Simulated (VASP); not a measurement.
A calculation with VASP 6.6.1 of HfGeTe (ASE script, structure from a P1 CIF):

Contents of run.py:

```python
from ase.calculators.vasp import Vasp
from ase.dft.bandgap import bandgap
from ase.io import read

atoms = read('HfGeTe.cif')
calc = Vasp(
    directory='calc',
    xc='pbesol',
    pp='PBE',
    setups='gw',
    prec='Accurate',
    encut=550,
    ediff=1e-06,
    ismear=0,
    sigma=0.1,
    lreal=False,
    lasph=True,
    nelm=60,
    algo='Normal',
    isif=2,
    lwave=False,
    lcharg=False,
    kpts=[7, 7, 3],
    gamma=True,
    nbands=41,
)
atoms.calc = calc

print('energy (eV):', atoms.get_potential_energy())
print('free energy (eV):', atoms.get_potential_energy(force_consistent=True))
print('forces (eV/A):')
print(atoms.get_forces())
print('stress (eV/A^3, Voigt):', atoms.get_stress())
print('Fermi level (eV):', calc.get_fermi_level())
gap, top, bottom = bandgap(calc)
print('band gap (eV):', gap, 'from (spin, k, band)', top, 'to', bottom)
```

File HfGeTe.cif:

```cif
data_HfGeTe
_cell_length_a 3.87000000
_cell_length_b 3.87000000
_cell_length_c 8.50000000
_cell_angle_alpha 90.00000000
_cell_angle_beta 90.00000000
_cell_angle_gamma 90.00000000
_space_group_name_H-M_alt 'P1'
_space_group_name_Hall 'P 1'
_space_group_IT_number 1
loop_
_space_group_symop_operation_xyz
'x,y,z'
loop_
_atom_site_label
_atom_site_type_symbol
_atom_site_symmetry_multiplicity
_atom_site_Wyckoff_symbol
_atom_site_fract_x
_atom_site_fract_y
_atom_site_fract_z
_atom_site_occupancy
Hf1 Hf 1 a 0.5000000000 0.0000000000 0.7590000000 1
Hf2 Hf 1 a 0.0000000000 0.5000000000 0.2410000000 1
Te1 Te 1 a 0.5000000000 0.0000000000 0.3800000000 1
Te2 Te 1 a 0.0000000000 0.5000000000 0.6200000000 1
Ge1 Ge 1 a 0.5000000000 0.5000000000 0.0000000000 1
Ge2 Ge 1 a 0.0000000000 0.0000000000 0.0000000000 1
```

Potentials or basis: VASP PAW PBE potentials, release 64 (Hf_sv_GW, Te_GW, Ge_d_GW).

Command:

```sh
$ python run.py
```

Problem. Write the same calculation in another form: native input, structure from a POSCAR.

Solution. As run:

The input INCAR:

```
  ALGO = Normal
  EDIFF = 1E-6
  ENCUT = 550
  GGA = PS
  ISIF = 2
  ISMEAR = 0
  LASPH = True
  LCHARG = True
  LELF = True
  LREAL = False
  LVHAR = True
  LWAVE = False
  NELM = 100
  PREC = Accurate
  SIGMA = 0.1
```

The input KPOINTS:

```
k-points
0
Gamma
  7 7 3
```

The input POSCAR:

```
HfGeTe
3.87
    1.000000000000      0.000000000000      0.000000000000
    0.000000000000      1.000000000000      0.000000000000
    0.000000000000      0.000000000000      2.196382428941
Hf Te Ge
2 2 2
Direct
    0.5000000000      0.0000000000      0.7590000000
    0.0000000000      0.5000000000      0.2410000000
    0.5000000000      0.0000000000      0.3800000000
    0.0000000000      0.5000000000      0.6200000000
    0.5000000000      0.5000000000      0.0000000000
    0.0000000000      0.0000000000      0.0000000000
```

Potentials or basis: VASP PAW PBE potentials, release 64 (Hf_sv_GW, Te_GW, Ge_d_GW).

The run is started by

```sh
$ cat potpaw_PBE.64/Hf_sv_GW/POTCAR potpaw_PBE.64/Te_GW/POTCAR potpaw_PBE.64/Ge_d_GW/POTCAR > POTCAR
$ mpirun -np 1 vasp_std > vasp.out
```

Both were run:

|  | ASE script, structure from a P1 CIF | native input, structure from a POSCAR |
| --- | --- | --- |
| Pressure | -2.4 GPa | -2.4 GPa |
| Largest force | 0.675 eV/Å | 0.675 eV/Å |
| Band gap on the k mesh | none (metal or under the smearing width) | none (metal or under the smearing width) |

Keys that steer only the numerical path or the files written may differ.

Caveat: the PAW data sets were made with another functional, which shifts forces and pressure a little.

Run times: of two timed runs behind this (PBEsol single point; inputs of 6 atoms), the shorter needed 84 s of wall time and the longer 97 s, on one MPI rank of Intel Xeon Platinum 8559C (Emerald Rapids). The hosts were shared with other jobs, which can slow a run.
